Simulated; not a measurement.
## LuNiBC: Ba on a Ni site

Level of theory: PBE, no spin polarisation, scalar-relativistic; plane waves to 420 eV (PAW set soft_2), k-mesh 4×4×3 shifted by half a step.

The relaxed host crystal (no gap at this level of theory):

```xyz
8
Lattice="3.4969 0.0000 0.0000 0.0000 3.4969 0.0000 0.0000 0.0000 7.5451" Properties=species:S:1:pos:R:3 pbc="T T T"
B     1.7485    0.0000    4.9152
B     0.0000    1.7485    2.6299
C     0.0000    1.7485    1.1341
C     1.7485    0.0000    6.4109
Lu    0.0000    1.7485    6.3328
Lu    1.7485    0.0000    1.2123
Ni    0.0000    0.0000    3.7725
Ni    1.7485    1.7485    3.7725
```

Supercell of 16 atoms, rows of the matrix [[-1,-1,0],[1,-1,0],[0,0,1]] times the cell vectors; Ba on a Ni site at (0.000, 0.000, 0.500) in fractions of the cell above. Atoms are relaxed at the host's cell, from a start shaken by 0.05 Å near the defect. The cell loses 1 of its 4 Ni, so this is a heavily doped crystal.

Question: How does the lattice relax around the defect?

Answer: Distances from the Ba atom (Å), by shell of the perfect crystal:

```csv
shell,perfect crystal,"relaxed, charge 0"
4 B,2.09,2.59 (2.58 to 2.60)
```

```tsv
charge	gap of the cell on the mesh (eV)
0	0.00
```

Formation energy of the neutral defect: 6.31 eV, taking atoms from and to the elements' standard states (no corrections for gases), so it belongs to those chemical potentials alone.

Caveats: a metal with Cr, Mn, Fe, Co or Ni was run without spin, and may be magnetic; small supercell, so energies and levels can be off by tenths of an eV; one random start near the defect, so other minima are possible.

Wall-clock times, where recorded: PBE single point (16 atoms), 2.8 s; PBE cell relaxation (8 atoms), 28 s; PBE relaxation (16 atoms), 3.6 min. They ran on 8 threads of Arm Neoverse V2. Launch command: `dft run input.yaml --threads 8 --pin off --max-ram 14336MiB --backend cpu --events-out ev --progress --plain --runs-dir out`. The times give a sense of scale, and aren't a controlled comparison. The machines were shared, and the program was a development build.
